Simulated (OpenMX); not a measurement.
NaTiO2 under changes of volume

One of the cells (10.613 Å³/atom); the others are scaled copies at fixed shape and fractional positions:

```xyz
4
Lattice="1.5066 0.8698 5.3990 -1.5066 0.8698 5.3990 0.0000 -1.7397 5.3990" Properties=species:S:1:pos:R:3 pbc="T T T"
Ti    0.0000    0.0000    8.0986
Na    0.0000    0.0000    0.0000
O     0.0000    0.0000    3.8257
O     0.0000    0.0000   12.3714
```

The cell comes from a database or a generator and needn't be the stable form of this composition.

```yaml
Program: OpenMX 3.8.5
Functional: PBE
Potentials_or_basis: OpenMX 2013 PBE set, Ti7.0-s2p2d1, Na9.0-s3p2, O6.0-s2p2, fixed grid of 35 × 35 × 35 points
k_mesh: 11 × 11 × 11
Occupations: fermi-dirac, width 0.05 eV
Spin: no spin polarisation
```

```tsv
volume (Å³/atom)	energy over the lowest point (meV/atom)	largest force (eV/Å)
9.976	?	?
10.188	29.28	1.051
10.401	14.45	0.834
10.613	5.01	0.630
10.825	0.34	0.444
11.038	0.00	0.269
11.250	3.58	0.106
```

**Question.** What does the run at 9.976 Å³/atom give?

**Answer.** Energy over the lowest point 50.08 meV/atom; largest force 1.285 eV/Å.

Worked out: A Birch-Murnaghan fit of order 3 (a polynomial in V^(-2/3)) to the other rows has its minimum at 10.95 Å³/atom with B0 = V·E''(V) = 159 GPa and B' = 4.2 at fixed shape and positions, which overstates the stiffness. It gives 49.92 meV/atom at 9.976 Å³/atom, against the run's 50.08.

Energies are extrapolated to zero smearing.

Caveats: the transition metal has a single d function, too few for pressures, volumes and moments; the basis of atomic orbitals isn't converged, which shifts pressures, moduli and gaps; an odd number of electrons without spin polarisation forces a metal; a magnetic or distorted state may lie lower.

Time and hardware: 7 timed runs behind this (PBE single point; inputs of 4 atoms) took 2.5 to 2.7 min of wall time each (median 2.5 min), on one thread of Arm Neoverse V1. Launch command: `openmx NaTiO2.dat -nt 1 > NaTiO2.std`. The hosts were shared with other jobs.
